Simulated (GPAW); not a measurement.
Crystal: MoWSe4.

```
W Mo Se
1.0
     3.32763    0.00000    0.00000
    -1.66381    2.88181    0.00000
     0.00000    0.00000   14.32333
W Mo Se
1 1 4
Direct
  0.33333 0.66667 0.00000
  0.00000 0.00000 0.50000
  0.00000 0.00000 0.88257
  0.33333 0.66667 0.61682
  0.33333 0.66667 0.38318
  0.00000 0.00000 0.11743
```

The cell comes from a database or a generator and needn't be the stable form of this composition.

Program: GPAW 26.7.0. Alike in all runs: task band structure; no spin polarisation; cell as given; cutoff (eV) 600; smearing fermi-dirac 0.05 eV.

Q: Order these runs on this cell by their pressure, lowest first.
A. level r2SCAN; potentials or basis GPAW PAW data sets (gpaw-data 1.2.1), pw; k mesh 6 × 6 × 2
B. level LDA; potentials or basis the program's PAW data sets (release 1.2.1) made for this functional, pw; k mesh 6 × 6 × 2
C. level PBEsol+U; potentials or basis PAW data sets generated in the run's folder for this functional, pw; U Mo d U = 1 eV; k mesh 7 × 7 × 2

A: B (-7.1 GPa), C (-4.6 GPa), A (-2.3 GPa).

Caveats: this functional lacks dispersion, which binds the layers, so the pressure and a relaxed spacing across them are unreliable (some runs); the PAW data sets were made with another functional, which shifts forces and pressure a little (some runs).

Not every run made on this cell is shown here.

Wall-clock times with 6 atoms in the input: PBEsol+U band structure, 4.6 min on one thread of Arm Neoverse V2; LDA band structure, 5.8 min on one thread of Arm Neoverse V1; r2SCAN band structure, 11 min on one thread of Arm Neoverse V2. The times give a sense of scale, and aren't a controlled comparison. The hosts were shared, so the times are rough.
